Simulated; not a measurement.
TaRu: moving Ta off its site

TaRu, Pm-3m, a = 3.187 Å (as given, not relaxed at this level: -11.0 GPa). The structure is a COD entry; whether it is the stable form wasn't checked. The program: PBEsol, PAW, 420 eV, Γ-centred 16×16×16 mesh on 2 atoms, Gaussian smearing 0.15 eV; no spin polarisation.

```yaml
crystal:
  lattice:
    - [3.18700, 0.00000, 0.00000]
    - [0.00000, 3.18700, 0.00000]
    - [0.00000, 0.00000, 3.18700]
  atoms:
    - { symbol: Ta, position: [0.50000, 0.50000, 0.50000] }
    - { symbol: Ru, position: [0.00000, 0.00000, 0.00000] }
```

Atom 1 (Ta) moves by x along the unit vector (-0.577, -0.577, -0.577), with its periodic images; all else is held. y is the free energy of the cell over the start, F the force along the path summed over the moved atoms. Symmetry makes y even in x.

| x (Å) | y (meV) | F (eV/Å) |
| --- | --- | --- |
| -0.200 | ? | ? |
| -0.100 | 18.0 | 0.37 |
| 0.000 | 0.0 | 0.00 |
| 0.025 | 1.1 | -0.09 |
| 0.050 | 4.4 | -0.18 |
| 0.075 | 10.0 | -0.27 |
| 0.125 | 28.6 | -0.48 |
| 0.150 | 42.1 | -0.60 |
| 0.175 | 58.7 | -0.73 |

Problem. Fit y = c2 x² + c4 x⁴ to the energies of the other rows, give the force constant, and predict energy and force of the missing row.

Solution. Least squares on the rows shown. y = 1743 x² + 5668 x⁴. The force constant is 2 c2 = 3.49 eV/Å², for the cell as given, at -11.0 GPa (for all images moving together, not for a lone atom). With two atoms in a cubic cell this is the optical mode at Γ (in a metal it hangs on mesh and smearing): ω = 521.5 √(2 c2/μ) = 121 cm⁻¹ for μ = 64.85 u. The force −dy/dx at the missing row is 0.88 eV/Å (computed 0.88). At x = -0.200 the fit asked for gives 78.8 meV. The run gave 78.9 meV, so the fit is 0.1 meV too low, a small miss on the scale of the series.

Spin–orbit coupling is left out, which can shift energies with elements as heavy as these.

The energy rises at every displacement, so Ta sits in a true minimum against Ru along this path, with no tendency to move off-centre. The restoring force probably comes from Ta–Ru d–d bonding, whose largely filled bonding states favour the symmetric eightfold environment. Moving along a body diagonal pushes Ta straight at one Ru neighbour, and the steep short-range repulsion there outweighs the softening of the stretched contact opposite, which accounts for the positive quartic term. Cubic symmetry makes the force constant the same for every direction of displacement, whereas the quartic coefficient belongs to this diagonal alone. The negative pressure means a stretched lattice, so the mode would probably stiffen if the cell contracted to equilibrium.

A stable optical mode doesn't conflict with the known transformation of near-equiatomic TaRu from the cubic phase to a tetragonal one on cooling. That distortion is chiefly a lattice strain, usually linked to a band Jahn–Teller mechanism, and a rigid shift of the two sublattices in a fixed cubic cell doesn't probe it.

Cost: 9 of the runs behind this (PBEsol single point; inputs of 2 atoms) took 6.8 to 32 s of wall time each (median 23 s), on one thread of Arm Neoverse V1 or Intel Xeon Platinum 8259CL (Skylake/Cascade Lake). Launch command: `dft run input.yaml --threads 1 --pin off --max-ram 2560MiB --backend cpu --events-out ev --progress --plain --runs-dir out`. The hosts were shared, so the times are rough. The program was a development build.
